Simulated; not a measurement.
# NbRh3: stiffness from a series of strains

```xyz
4
Lattice="3.8570 0.0000 0.0000 0.0000 3.8570 0.0000 0.0000 0.0000 3.8570" Properties=species:S:1:pos:R:3 pbc="T T T"
Nb    0.0000    0.0000    0.0000
Rh    0.0000    1.9285    1.9285
Rh    1.9285    0.0000    1.9285
Rh    1.9285    1.9285    0.0000
```

Atoms are numbered in the order listed.

The geometry is COD entry 1539040, unchecked; take it as a test cell.

Level of theory: DFT, LDA, all-electron LAPW, scalar-relativistic.

Settings: a Γ-centred 9×9×9 k mesh, Fermi–Dirac smearing of 0.05 eV, basis error target 0.5 meV/atom, no spin polarisation.

The strain is applied along the Cartesian axes of the cell as listed (the other components stay zero). Fractional coordinates are held (clamped ions).

σ is the change of stress from the unstrained cell, whose pressure is -8.01 GPa (positive in compression); in σ tension is positive, so slopes are stress–strain coefficients at that pressure. In a metal the k mesh adds noise.

Only quantities that a quadratic follows smoothly over the whole series are listed; rougher ones are left out.

| εxx = εyy | σzz (GPa) | σxx (GPa) |
| --- | --- | --- |
| -0.0200 | -7.94 | -13.64 |
| -0.0100 | -3.76 | -6.43 |
| 0.0000 | 0.00 | 0.00 |
| 0.0200 | 6.45 | 10.77 |

Q: Fit the series and read off the stiffness at zero strain.

A: Least-squares fits y = p0 + p1 x + p2 x² to the rows give σzz (GPa): p1 = 360, p2 = -1900; σxx (GPa): p1 = 610, p2 = -3600. So 2 C12 = 360 GPa and C11 + C12 = 610 GPa.

Q: One run, at εxx = εyy = 0.0100, is withheld. Predict its row.

A: The fits give 3.42, 5.75; the run gave 3.39, 5.71.

Cost: 5 timed runs behind this (inputs of 4 atoms) needed 2 to 3.4 min of wall time each (median 3.3 min), on one thread of Arm Neoverse V1 or Arm Neoverse V2. Launch command: `dft run input.yaml --threads 1 --pin off --max-ram 4096MiB --backend cpu --events-out ev --progress --plain --runs-dir out`. The hosts were shared, so the times are rough. The program was a development build.
